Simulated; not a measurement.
A series in volume per atom on TiPt

All results are calculated. Periodic Kohn-Sham DFT of a crystal at fixed atoms; pressure and stress are positive in compression; the energy is the free energy less that of spherical unpolarised free atoms; site moments are those in the method's own spheres, positive along +z.

Cell of the first row (space group Pm-3m, No. 221):
```
TiPt
1.0
      3.1379     0.0000     0.0000
      0.0000     3.1379     0.0000
      0.0000     0.0000     3.1379
Ti Pt
1 1
Direct
  0.50000 0.50000 0.50000
  0.00000 0.00000 0.00000
```

Settings of every row: method frozen-core PAW; functional PBE; relativity scalar; k mesh 10x10x10; filling fermi-dirac; smearing width 0.05 eV; wave cutoff 420 eV; paw set soft_2.

Atom start moment: 0 on all atoms.

Limits: no spin-orbit coupling on heavy atoms.

```
row  volume per atom (Å³)  pressure (GPa)
  1                15.448           8.143
  2                15.611           5.897
  3                15.855           2.752
  4                15.936           1.761
  5                16.587               ?
  6                16.668           -6.01
  7                16.912           -8.19
  8                17.074          -9.544
```

Question: what pressure should row 5 give?

Worked fit of pressure. Take u = (V_r/V)^(2/3) − 1 with V_r = 15.936 Å³ an atom, which is twice the finite (Eulerian) strain; such expansions in the strain, on which the Birch-Murnaghan equation of state is built, carry the rest volume and the bulk modulus. The shown rows have u = 0.02095, 0.01383, 0.0034, 0, -0.0295, -0.03885, -0.04494. Least squares give pressure = 1.7646 + 287.141 × u + 818.05 × u² + 609 × u³ GPa; a parabola predicts inner rows, each left out in turn, worse (root mean square 0.0075 against 0.004 GPa). The rows lie off it by -0.002, 0.003, 0.002, -0.004, 0.000, 0.002, -0.001. The pressure vanishes at u = -0.0063, or V = 16.09 Å³ an atom, and there the bulk modulus at fixed shape and fractions is B = −V dP/dV = (2/3)(1 + u) dP/du = 183 GPa. The withheld row has u = -0.02634, so the fit gives 1.7646 + 287.141 × (-0.02634) + 818.05 × (-0.02634)² + 609 × (-0.02634)³ = -5.242 GPa.

The calculation gave -5.24 GPa. The fit lies 0.002 GPa (0.011 % of the column's range) below it; its largest miss of a shown row is 0.004 GPa.

Run times: 8 timed runs behind this (inputs of 2 atoms) needed 3 to 4.6 s of wall time each (median 4 s), on one thread (processor not recorded). The program was a development build.
